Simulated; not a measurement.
**Ta: relaxing cell and atoms and elastic constants**

Aim: for Ta, 2 runs in a chain (relaxing cell and atoms and elastic constants).

Method: DFT LDA, scalar-relativistic, plane waves, PAW.

**Experimental background.**

From “Refinement of the equation of state of tantalum”, 2004, arxiv:cond-mat/0403080, for a bulk crystal of Ta: bulk modulus 194 GPa.

The results are compared with them further down.

## (1) The structure to begin with

Symmetry: Im-3m, No. 229, cubic system. Conventional cell: a = 3.310 Å, b = 3.310 Å, c = 3.310 Å, α = 90.00°, β = 90.00°, γ = 90.00°. Ta (site symmetry m-3m) is surrounded by 8 Ta at 2.87 Å.

Structure file:

```
Ta
1.0
    -1.65500    1.65500    1.65500
     1.65500   -1.65500    1.65500
     1.65500    1.65500   -1.65500
Ta
1
Direct
  0.00000 0.00000 0.00000
```

## (2) Relaxing cell and atoms: Ta, no spin

File input.yaml:

```yaml
crystal:
  lattice:
    - [-1.655, 1.655, 1.655]
    - [1.655, -1.655, 1.655]
    - [1.655, 1.655, -1.655]
  atoms:
    - { symbol: Ta, position: [0.0, 0.0, 0.0] }
scf:
  occupations: { method: gaussian, width: 0.1 }
output:
  forces: true
  stress: true
  eigenvalues: true
hamiltonian:
  xc: lda
kpoints:
  mp_grid: { grid: [24, 24, 24] }
relax:
  f_tol: 0.005
  max_steps: 60
  cell: { stress_tol: 0.02 }
```

On the command line:

```
$ dft run input.yaml --threads 2 --pin off --max-ram 14336MiB --backend cpu --events-out ev --progress --plain --runs-dir out
```

Standard output:

```text
Warning: RAYON_NUM_THREADS=2 ignored (pool sized by the plan → 2); use --threads N
Engine: dft, x86_64-unknown-linux-gnu
Pseudopotentials: kind: paw
Pseudopotential: Ta, paw, valence charge 13, recommended cutoff 420 eV (normal), Ta.paw
Functional definition: SPW92
  exchange = slater_x
  correlation = pw_c
Crystal: 1 atoms, lattice volume = 18.132 Å³
Basis set: ecut = 420 eV, 369 PW (Γ)
Bands: 11, of which v1, the nominal top of the filled ones, is band 7 counted from 1 (6 counted from 0)
Symmetry: 48 space group operations
Space group: Im-3m (ITA 229), of the structure as read, at distance tolerance 2.6e-5 Å
k-points: 413 of 13824
Non-local potential: Ta, projectors of the file, l = 0: 3, l = 1: 2, l = 2: 2, l = 3: 1
PAW form: soft (Blöchl's): semilocal exchange-correlation on the pseudo side does not see the compensation charge
PAW frozen core: Ta, regenerated for the run's functional, and the local potential with it (the file was generated under x = pbe(κ = 0.804, μ = 0.2195149727645171), c = pbe(β = 0.06672455060314922))
PAW one-centre angular grid: Ta, 590 points (default); XC on 64 Gauss nodes
Initial density: superposition of atomic densities (neutral atoms: chi_scale 0, normalization atom), corrected by the library's trained network
Initial wavefunctions: pseudopotential atomic-orbital guess
Functional: x = slater, c = lda
SCF iter   1: F=—  HF=-9682.584360 eV  |F-HF|=—  |Δ(HF+E_count)|=         —  Δρ=4.71e-3  dr2=2.88e-3  ethr=1.77e-3  ⟨swp⟩=5.1  Hψ=25586  notcnv=0
preconditioner: auto → none  [metal: Δε(μ)=0.005 eV  Ē_g=8.208 eV  σ=0.100 eV  W_gap=0.03  n_scr=0 (ndim 8)  ℏωp=19.5 eV  f_vac=0.000  D(μ)=1.28/eV (n_scr^D=12)]
SCF iter   2: F=—  HF=-9682.583357 eV  |F-HF|=—  |Δ(HF+E_count)|=   1.00e-3  Δρ=1.98e-3  dr2=2.99e-4  ethr=2.22e-5  ⟨swp⟩=1.6  Hψ=8338  notcnv=0
SCF iter   3: F=—  HF=-9682.583359 eV  |F-HF|=—  |Δ(HF+E_count)|=   1.99e-6  Δρ=4.61e-4  dr2=1.23e-5  ethr=2.30e-6  ⟨swp⟩=1.0  Hψ=4453  notcnv=0
SCF iter   4: F=—  HF=-9682.583361 eV  |F-HF|=—  |Δ(HF+E_count)|=   1.76e-6  Δρ=1.86e-5  dr2=3.25e-8  ethr=9.49e-8  ⟨swp⟩=1.2  Hψ=4526  notcnv=0
iter 5 did not close the SCF: its close was put off for the readings that it lacked (scf_convergence_deferred on its scf_iter line)
SCF iter   5: F=-9682.583361 eV  HF=-9682.583361 eV  |F-HF|=6.49e-9  |Δ(HF+E_count)|=   1.24e-8  Δρ=5.80e-6  dr2=7.30e-9  ethr=2.50e-10  ⟨swp⟩=2.5  Hψ=7351  notcnv=0
SCF iter   6: F=-9682.583361 eV  HF=-9682.583361 eV  |F-HF|=3.64e-10  |Δ(HF+E_count)|=   3.52e-9  Δρ=1.45e-6  dr2=4.29e-10  ethr=5.62e-11  ⟨swp⟩=2.8  Hψ=15934  notcnv=0
SCF 1 converged in 6 iterations: F = -9682.583361 eV  dr2 = 4.29e-10
relax step   1: F+E_penalty+E_count = -9682.58336094 eV  Δ(F+E_penalty+E_count) = +0.000e0 eV  max|allowed force component| = 0.000e0 eV/Å  Δτ_max = 0.0000 Å  P = -10.349 GPa  Ω = 18.132 Å³  (6 SCF iters, dr2 threshold 1.00e-7 eV, accepted)
Crystal: 1 atoms, lattice volume = 15.608 Å³
Basis set: ecut = 420 eV, 321 PW (Γ)
Initial density: handed on by an earlier stage of this run
Initial wavefunctions: those handed on with the density
iter 1 solved again at ethr=1.38e-5 eV; its pass at ethr=3.10e-3 eV (dr2=1.79e-3 eV) is discarded
SCF iter   1: F=—  HF=-9682.492540 eV  |F-HF|=—  |Δ(HF+E_count)|=         —  Δρ=4.13e-3  dr2=1.74e-3  ethr=1.38e-5  ⟨swp⟩=1.4  Hψ=35702  notcnv=0
preconditioner: auto → none  [metal: Δε(μ)=0.008 eV  Ē_g=9.522 eV  σ=0.100 eV  W_gap=0.04  n_scr=0 (ndim 8)  ℏωp=21.0 eV  f_vac=0.000  D(μ)=1.19/eV (n_scr^D=12)]
SCF iter   2: F=—  HF=-9682.493755 eV  |F-HF|=—  |Δ(HF+E_count)|=   1.22e-3  Δρ=1.50e-3  dr2=1.26e-4  ethr=1.34e-5  ⟨swp⟩=2.4  Hψ=6215  notcnv=0
SCF iter   3: F=—  HF=-9682.494345 eV  |F-HF|=—  |Δ(HF+E_count)|=   5.90e-4  Δρ=2.56e-4  dr2=2.59e-6  ethr=9.67e-7  ⟨swp⟩=2.0  Hψ=5546  notcnv=0
SCF iter   4: F=—  HF=-9682.494373 eV  |F-HF|=—  |Δ(HF+E_count)|=   2.84e-5  Δρ=1.52e-5  dr2=1.51e-8  ethr=7.69e-10  ⟨swp⟩=7.2  Hψ=24496  notcnv=0
SCF iter   5: F=-9682.494373 eV  HF=-9682.494373 eV  |F-HF|=1.67e-10  |Δ(HF+E_count)|=   5.24e-9  Δρ=1.49e-6  dr2=2.67e-10  ethr=1.16e-10  ⟨swp⟩=2.0  Hψ=15023  notcnv=0
SCF 2 converged in 5 iterations: F = -9682.494373 eV  dr2 = 2.67e-10
relax step   2: F+E_penalty+E_count = -9682.49437332 eV  Δ(F+E_penalty+E_count) = +8.899e-2 eV  max|allowed force component| = 0.000e0 eV/Å  Δτ_max = 0.0000 Å  P = +25.929 GPa  Ω = 15.608 Å³  energy of the carried Pulay correction = +6.751e-4 eV  (5 SCF iters, dr2 threshold 1.00e-7 eV, rejected (line search))
Crystal: 1 atoms, lattice volume = 17.333 Å³
iter 1 solved again at ethr=1.02e-5 eV; its pass at ethr=3.10e-3 eV (dr2=1.32e-3 eV) is discarded
SCF iter   1: F=—  HF=-9682.613120 eV  |F-HF|=—  |Δ(HF+E_count)|=         —  Δρ=3.01e-3  dr2=1.14e-3  ethr=1.02e-5  ⟨swp⟩=1.9  Hψ=35970  notcnv=0
preconditioner: auto → none  [metal: Δε(μ)=0.013 eV  Ē_g=8.617 eV  σ=0.100 eV  W_gap=0.07  n_scr=0 (ndim 8)  ℏωp=19.9 eV  f_vac=0.000  D(μ)=1.13/eV (n_scr^D=12)]
SCF iter   2: F=—  HF=-9682.613665 eV  |F-HF|=—  |Δ(HF+E_count)|=   5.44e-4  Δρ=1.08e-3  dr2=7.70e-5  ethr=8.80e-6  ⟨swp⟩=2.3  Hψ=6054  notcnv=0
SCF iter   3: F=—  HF=-9682.613965 eV  |F-HF|=—  |Δ(HF+E_count)|=   3.01e-4  Δρ=2.09e-4  dr2=2.26e-6  ethr=5.92e-7  ⟨swp⟩=2.0  Hψ=5525  notcnv=0
SCF iter   4: F=—  HF=-9682.613984 eV  |F-HF|=—  |Δ(HF+E_count)|=   1.88e-5  Δρ=1.41e-5  dr2=2.42e-8  ethr=1.74e-8  ⟨swp⟩=2.1  Hψ=6125  notcnv=0
SCF iter   5: F=—  HF=-9682.613984 eV  |F-HF|=—  |Δ(HF+E_count)|=   8.92e-9  Δρ=1.63e-6  dr2=3.75e-10  ethr=1.86e-10  ⟨swp⟩=2.1  Hψ=6661  notcnv=0
SCF iter   6: F=-9682.613984 eV  HF=-9682.613984 eV  |F-HF|=5.46e-12  |Δ(HF+E_count)|=  1.44e-10  Δρ=7.75e-8  dr2=7.49e-13  ethr=1.00e-12  ⟨swp⟩=4.1  Hψ=20485  notcnv=0
SCF 3 converged in 6 iterations: F = -9682.613984 eV  dr2 = 7.49e-13
relax step   3: F+E_penalty+E_count = -9682.61398420 eV  Δ(F+E_penalty+E_count) = -3.062e-2 eV  max|allowed force component| = 0.000e0 eV/Å  Δτ_max = 0.0000 Å  P = -1.501 GPa  Ω = 17.333 Å³  energy of the carried Pulay correction = +2.034e-4 eV  (6 SCF iters, accepted)
Crystal: 1 atoms, lattice volume = 17.204 Å³
iter 1 solved again at ethr=9.61e-8 eV; its pass at ethr=3.10e-3 eV (dr2=1.25e-5 eV) is discarded
SCF iter   1: F=—  HF=-9682.614571 eV  |F-HF|=—  |Δ(HF+E_count)|=         —  Δρ=1.98e-4  dr2=4.48e-6  ethr=9.61e-8  ⟨swp⟩=2.8  Hψ=31690  notcnv=0
preconditioner: auto → none  [metal: Δε(μ)=0.023 eV  Ē_g=8.669 eV  σ=0.100 eV  W_gap=0.13  n_scr=0 (ndim 8)  ℏωp=20.0 eV  f_vac=0.000  D(μ)=1.11/eV (n_scr^D=12)]
SCF iter   2: F=—  HF=-9682.614574 eV  |F-HF|=—  |Δ(HF+E_count)|=   2.49e-6  Δρ=7.26e-5  dr2=3.14e-7  ethr=3.44e-8  ⟨swp⟩=2.4  Hψ=6145  notcnv=0
SCF iter   3: F=-9682.614575 eV  HF=-9682.614575 eV  |F-HF|=6.81e-8  |Δ(HF+E_count)|=   1.33e-6  Δρ=1.36e-5  dr2=7.74e-9  ethr=7.69e-10  ⟨swp⟩=5.6  Hψ=20127  notcnv=0
SCF 4 converged in 3 iterations: F = -9682.614575 eV  dr2 = 7.74e-9
relax step   4: F+E_penalty+E_count = -9682.61457508 eV  Δ(F+E_penalty+E_count) = -5.909e-4 eV  max|allowed force component| = 0.000e0 eV/Å  Δτ_max = 0.0000 Å  P = +0.125 GPa  Ω = 17.204 Å³  energy of the carried Pulay correction = +2.370e-4 eV  (3 SCF iters, dr2 threshold 1.00e-7 eV, accepted)
Crystal: 1 atoms, lattice volume = 17.214 Å³
iter 1 solved again at ethr=4.53e-10 eV; its pass at ethr=3.10e-3 eV (dr2=5.89e-8 eV) is discarded
SCF iter   1: F=—  HF=-9682.614576 eV  |F-HF|=—  |Δ(HF+E_count)|=         —  Δρ=9.10e-6  dr2=1.51e-8  ethr=4.53e-10  ⟨swp⟩=3.1  Hψ=31886  notcnv=0
preconditioner: auto → none  [metal: Δε(μ)=0.023 eV  Ē_g=8.664 eV  σ=0.100 eV  W_gap=0.13  n_scr=0 (ndim 8)  ℏωp=20.0 eV  f_vac=0.000  D(μ)=1.11/eV (n_scr^D=12)]
SCF iter   2: F=-9682.614576 eV  HF=-9682.614576 eV  |F-HF|=1.17e-9  |Δ(HF+E_count)|=   3.56e-9  Δρ=2.22e-6  dr2=5.19e-10  ethr=1.16e-10  ⟨swp⟩=4.1  Hψ=13155  notcnv=0
SCF 5 converged in 2 iterations: F = -9682.614576 eV  dr2 = 5.19e-10
relax step   5: F+E_penalty+E_count = -9682.61457624 eV  Δ(F+E_penalty+E_count) = -1.160e-6 eV  max|allowed force component| = 0.000e0 eV/Å  Δτ_max = 0.0000 Å  P = -0.002 GPa  Ω = 17.214 Å³  energy of the carried Pulay correction = +2.344e-4 eV  (2 SCF iters, dr2 threshold 3.93e-8 eV, accepted)
Initial wavefunctions: pseudopotential atomic-orbital guess (no wavefunctions were taken with the density)
iter 1 solved again at ethr=3.84e-8 eV; its pass at ethr=3.10e-3 eV (dr2=5.00e-6 eV) is discarded
SCF iter   1: F=—  HF=-9682.614386 eV  |F-HF|=—  |Δ(HF+E_count)|=         —  Δρ=5.32e-5  dr2=4.52e-8  ethr=3.84e-8  ⟨swp⟩=3.1  Hψ=38397  notcnv=0
SCF iter   2: F=—  HF=-9682.614386 eV  |F-HF|=—  |Δ(HF+E_count)|=   6.36e-7  Δρ=2.62e-5  dr2=1.04e-8  ethr=3.48e-10  ⟨swp⟩=1.5  Hψ=4919  notcnv=0
SCF iter   3: F=—  HF=-9682.614386 eV  |F-HF|=—  |Δ(HF+E_count)|=   4.52e-9  Δρ=7.16e-7  dr2=1.88e-11  ethr=8.01e-11  ⟨swp⟩=2.0  Hψ=6729  notcnv=0
SCF iter   4: F=-9682.614386 eV  HF=-9682.614386 eV  |F-HF|=1.82e-12  |Δ(HF+E_count)|=  1.82e-12  Δρ=1.01e-7  dr2=9.61e-13  ethr=1.00e-12  ⟨swp⟩=6.2  Hψ=19454  notcnv=0
SCF 6 converged in 4 iterations: F = -9682.614386 eV  dr2 = 9.61e-13
relax step   6: F+E_penalty+E_count = -9682.61438630 eV  Δ(F+E_penalty+E_count) = +1.899e-4 eV  max|allowed force component| = 0.000e0 eV/Å  Δτ_max = 0.0000 Å  P = -0.017 GPa  Ω = 17.214 Å³  stress off target by 1.75e-2 GPa  SCF on the basis re-selected at this cell (its energy is not comparable with the rows above)  (4 SCF iters)
basis re-selected at this cell: Δ(F+E_penalty+E_count) = +1.899e-4 eV, ΔP = -0.015 GPa vs the last step (what re-selecting the basis moved, of the pressure what is left beyond the Pulay correction that the steps carried, after the strain that the cell walked since its last selection, with what the two solves' SCF thresholds leave and, on support functions, any second-order correction that the steps lacked; it is no measure of the basis error at this ecutwfc). This SCF's stress stands 1.75e-2 GPa from its target on what of the cell is left free (relax.cell.stress_tol is 2.00e-2 GPa) and its largest allowed force component is 0.00e0 eV/Å (relax.f_tol is 5.00e-3 eV/Å): within both
SCF converged after 4 iterations
Free energy (F): -9682.614386 eV
Harris-Foulkes:  -9682.614386 eV  (|F-HF|=1.82e-12)
Internal energy: -9682.608814 eV  (E = F + TS)
E sigma→0 (E₀):  -9682.611600 eV
Entropy (-TS):   -0.005573 eV (-5.573 meV/atom)
Fermi energy:    19.254184 eV
--- Per-component energies (eV) ---
  E_band       = -94.623842
  E_kinetic    = 367.998057
  E_local      = -527.910080  (includes V_loc(G=0)·N_el)
  E_nonlocal   = 21.179397
  E_hartree    = 183.688801
  E_xc         = -217.420846
  E_vxc        = -204.821123  (∫ρ·V_xc dr)
  E_paw        = -8149.223274  (= ΣΔE_a)
  E_vpaw       = -118.447803  (= ΣTr[D̂ρ^β])
  E_aug_tail   = 0.000134  (compensation charges beyond the density's cutoff)
  E_ewald      = -1361.179904
  E_core_change = 0.258903  (= ΣΔE_core)
  E_smearing   = -0.005573  (= −TS)
  E_closure    = -0.000000  (closes the sum)
  Σ components = -9682.614386   (vs F -9682.614386, Δ=0.00e0)
--- Forces (eV/Å), atoms counted from 1 ---
  atom   1  Ta     0.00000000    -0.00000000     0.00000000
  max |Σ_I F_I| component: 4.36e-31 eV/Å
--- Stress (GPa, compression-positive) ---
       -0.017475       0.000000       0.000000
        0.000000      -0.017475       0.000000
       -0.000000      -0.000000      -0.017475
  P = ⅓ Tr σ = -0.0175 GPa (-0.175 kbar)
--- Band table (eV; the first three rows and the last of 413) ---
  k-point 0: bands = ["-47.6897", "-13.5606", "-13.5606", "-13.5606", "11.2336", "19.9431", "19.9431", "19.9431", "23.3623", "23.3623", "34.1626"]
  k-point 1: bands = ["-47.6873", "-13.5863", "-13.5684", "-13.5608", "11.3162", "19.8889", "19.9296", "20.0242", "23.2685", "23.3620", "34.2389"]
  k-point 2: bands = ["-47.6803", "-13.6609", "-13.5913", "-13.5613", "11.5589", "19.7341", "19.8783", "20.2661", "23.0391", "23.3638", "34.4505"]
  k-point 412: bands = ["-47.4425", "-14.5098", "-14.5098", "-14.5098", "15.1833", "15.1833", "26.4318", "26.4318", "26.4318", "28.3610", "28.3610"]
--- Relaxed structure (5 steps of the walk, 4 accepted, 1 SCFs on fresh bases) ---
  F+E_penalty+E_count = -9682.61438630 eV   max|allowed force component| = 0.000e0 eV/Å   (the final SCF, on the basis selected at the relaxed cell)
  cell:  # Å, volume = 17.2139 Å³
    - [-1.6265705317519579, 1.6265705317519579, 1.6265705317519579]
    - [1.6265705317519579, -1.6265705317519579, 1.6265705317519579]
    - [1.6265705317519579, 1.6265705317519579, -1.6265705317519579]
  atoms:
    - { symbol: Ta, position: [0.0, 0.0, 0.0] }
```

Run time: 25 s. Hardware: 2 threads of Intel Xeon Platinum 8259CL at 2.50GHz (Skylake/Cascade Lake), shared host; peak memory 0.45 GiB.

The steps of the relaxation:

```
step  energy from step 1 (eV/cell)  largest force component (eV/Å)  pressure (GPa)  volume (Å³)
   1                        0.0000                          0.0000          -10.35        18.13
   2                        0.0890                          0.0000           25.93        15.61
   3                       -0.0306                          0.0000           -1.50        17.33
   4                       -0.0312                          0.0000            0.13        17.20
   5                       -0.0312                          0.0000            0.00        17.21
   6                       -0.0310                          0.0000           -0.02        17.21
```

Step 1 is the start. Step 6 repeats the geometry before it on a plane-wave basis chosen anew for that cell, so its energy need not be comparable with the rows above. Step 2 was tried and not accepted.

Lengths and angles in the start's conventional setting:

|  | before | after | change |
| --- | --- | --- | --- |
| a (Å) | 3.310 | 3.253 | -1.7 % |
| b (Å) | 3.310 | 3.253 | -1.7 % |
| c (Å) | 3.310 | 3.253 | -1.7 % |
| volume (Å³/atom) | 18.13 | 17.21 | -5.1 % |
| shortest distance (Å) | 2.867 | 2.817 | -1.7 % |
| space group (0.01 Å) | Im-3m | Im-3m | same |

Forces and stress were held to the start's 48 operations: a distortion of lower symmetry was not tested.

[end of part 1 of 2]
